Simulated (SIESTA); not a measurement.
**In2Se3 under changes of volume**

One of the cells (27.011 Å³/atom); the others are scaled copies at fixed shape and fractional positions:

```
In Se
1.0
     3.97541    0.00000    0.00000
     1.98610    3.44403    0.00000
     0.01644    0.02833    9.86408
In Se
2 3
Direct
  0.66685 0.66583 0.18963
  0.33315 0.33417 0.81037
  0.66656 0.66882 0.67635
  0.33344 0.33118 0.32365
  0.00000 0.00000 0.00000
```

The cell comes from a database or a generator and needn't be the stable form of this composition.

| Item | Value |
| --- | --- |
| Program | SIESTA 5.4.2 |
| Functional | PBEsol |
| Potentials or basis | PseudoDojo 0.4 standard (PBEsol files) |
| Basis | DZP (energy shift 0.003 Ry; two zetas on semicore shells) |
| Grid cutoff | 500 Ry |
| Energy shift | 0.003 Ry |
| k mesh | 6 × 6 × 2 |
| Occupations | fermi-dirac, width 0.05 eV |
| Spin | no spin polarisation |

| volume (Å³/atom) | energy over the lowest point (meV/atom) | pressure (GPa) | largest force (eV/Å) |
| --- | --- | --- | --- |
| 25.390 | ? | ? | ? |
| 25.930 | 8.39 | 2.6 | 0.580 |
| 26.470 | 1.96 | 1.2 | 0.393 |
| 27.011 | 0.00 | 0.0 | 0.217 |
| 27.551 | 2.06 | -1.2 | 0.115 |
| 28.091 | 7.74 | -2.2 | 0.093 |
| 28.631 | 16.64 | -3.1 | 0.231 |

Q: What does the run at 25.390 Å³/atom give?

A: Energy over the lowest point 19.84 meV/atom; pressure 4.2 GPa; largest force 0.787 eV/Å.

Worked out: A Birch-Murnaghan fit of order 3 (a polynomial in V^(-2/3)) to the other rows has its minimum at 26.99 Å³/atom with B0 = V·E''(V) = 60 GPa and B' = 4.4 at fixed shape and positions, which overstates the stiffness. It gives 19.81 meV/atom at 25.390 Å³/atom, against the run's 19.84, and -dE/dV = 4.2 GPa, against 4.2.

Energies are extrapolated to zero smearing.

Caveats: the basis of atomic orbitals isn't converged, which shifts pressures, moduli and gaps.

Run times: 7 timed runs behind this (PBEsol single point; inputs of 5 atoms) took 76 to 90 s of wall time each (median 83 s), on one thread of Arm Neoverse V1. Launch command of the longest: `siesta < In2Se3.fdf > In2Se3.out 2>&1`. The hosts were shared with other jobs.
